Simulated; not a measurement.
Which magnetic order does GaFe₃ (Pm-3m) prefer in this cell?

```
Ga Fe
1.0
     3.70100    0.00000    0.00000
     0.00000    3.70100    0.00000
     0.00000    0.00000    3.70100
Ga Fe
1 3
Direct
  0.00000 0.00000 0.00000
  0.00000 0.50000 0.50000
  0.50000 0.00000 0.50000
  0.50000 0.50000 0.00000
```

Geometry: a structure as deposited in COD; nothing is relaxed.

Functional, mesh and filling: PBE, 9×9×9 k mesh, Fermi–Dirac smearing of 0.03 eV. PAW means the program on its default frozen-core files; AE-PAW is all-electron PAW on datasets made for the crystal. Site moments are integrated in spheres about the atoms, whose radii differ between the methods. Start moments of the first PAW run (μB): Fe2 3, Fe3 3, Fe4 3.

Energies count from the run that starts all moments parallel. Patterns list the atoms that start with 0.5 μB or more.

```
               start  ΔF PAW (meV/atom)  ΔF AE-PAW (meV/atom)  largest moment, PAW (μB)  M, PAW (μB/cell)  order at the end, PAW  P, PAW (GPa)
    Fe2↑, Fe3↑, Fe4↑                0.0                   0.0                         ?              7.04                   kept          -5.9
    Fe2↑, Fe3↑, Fe4↓             +193.4                +192.1                      2.15              2.07                   kept          -7.1
no spin polarisation                  ?                     –                      0.00              0.00                      –         -19.7
```

Q: Fill in "ΔF PAW (meV/atom)" for the row "no spin polarisation".

A: +452.3.

Q: Give the missing entry: row "Fe2↑, Fe3↑, Fe4↑", column "largest moment, PAW (μB)".

A: 2.43.

Q: Map the PAW energies of the orders that kept their pattern on E = −Σ J s_i s_j over ordered pairs, with couplings only between Fe atoms 2.62 Å apart. What J follows?

A: Per Fe atom, ΔE = Σ J·(n_parallel state − n_order), where n is the mean of Σ s_i s_j over a shell: Fe2↑, Fe3↑, Fe4↓ has ΔE = +257.9 meV and Δn = 10.7. This gives J(2.62 Å) = +24.18 meV, which fits exactly since there are as many orders as couplings. All other shells are lumped into these numbers, so they are effective couplings.

The lowest of these ends as follows. Site moments (μB): Ga1 -0.12, Fe2 2.43, Fe3 2.43, Fe4 2.43. Cell moment 7.04 μB. Orders of other supercells weren't tried and can lie lower.

The runs typed with the search for lower states off end where their start leads. None of this fixes the real material's magnetic order: only patterns that fit the cell were computed, at zero temperature, with a functional that can overstate moments.

Time and hardware: 5 timed runs behind this (inputs of 4 atoms) took 2.2 to 71 s of wall time each (median 16 s), on 2 threads of Arm Neoverse V2. Launch command: `dft run input.yaml --threads 2 --pin off --max-ram 6144MiB --backend cpu --events-out ev --progress --plain --runs-dir out`. The hosts were shared, so the times are rough. The program was a development build.
